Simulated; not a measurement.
# HgS: a relaxation

Wanted: a converged relaxation for HgS, and a check of what comes out. The structure is shown as the input types it.

Computed with an electronic-structure code (DFT, r2SCAN, PAW with the program's default frozen-core files, scalar-relativistic; relaxation of cell and atoms, unless a step's input says otherwise).

### 1 The starting structure

It takes space group F-43m (No. 216, cubic). The conventional cell has a = 5.852 Å, b = 5.852 Å, c = 5.852 Å, α = 90.00°, β = 90.00°, γ = 90.00°. Hg (site symmetry -43m) has 4 S at 2.53 Å as nearest neighbours. S (site symmetry -43m) has 4 Hg at 2.53 Å as nearest neighbours.

As a file:

```xyz
2
Lattice="0.0000 2.9259 2.9259 2.9259 0.0000 2.9259 2.9259 2.9259 0.0000" Properties=species:S:1:pos:R:3 pbc="T T T"
Hg    0.0000    0.0000    0.0000
S     4.3888    4.3888    4.3888
```

### 2 Running it

File input.yaml:

```yaml
crystal:
  lattice:
    - [0.0, 2.92585, 2.92585]
    - [2.92585, 0.0, 2.92585]
    - [2.92585, 2.92585, 0.0]
  atoms:
    - { symbol: Hg, position: [0.0, 0.0, 0.0] }
    - { symbol: S, position: [0.75, 0.75, 0.75] }
kpoints:
  mp_grid: { grid: [1, 1, 1] }
scf:
  occupations: { method: fermi_dirac, width: 0.05 }
  max_iter: 80
hamiltonian:
  xc: r2scan
  pseudopotentials: { kind: paw }
relax:
  f_tol: 0.002
  max_steps: 80
  cell: {}
output:
  forces: true
  stress: true
```

On the command line:

```sh
$ dft run input.yaml --threads 1 --pin off --max-ram 3072MiB --backend cpu --events-out ev --progress --plain --runs-dir out
```

**Question.** How will this run end, and is anything wrong with its input?

The run converged and reported no error, with warnings (open shared shell at semilocal close). That alone doesn't make the input a sound one.

The suspect setting: kpoints.mp_grid.grid is [1, 1, 1]. The zone is sampled at a single point, which suits only large cells or molecules.

Run again and compare: set kpoints.mp_grid.grid to [12, 12, 12].

Timing: of two timed runs behind this (inputs of 2 atoms), the shorter took 47 s of wall time and the longer 56 s, on one thread of Arm Neoverse V1. Among them: r2SCAN relaxation, 56 s. The hosts were shared, so the times are rough. The program was a development build.
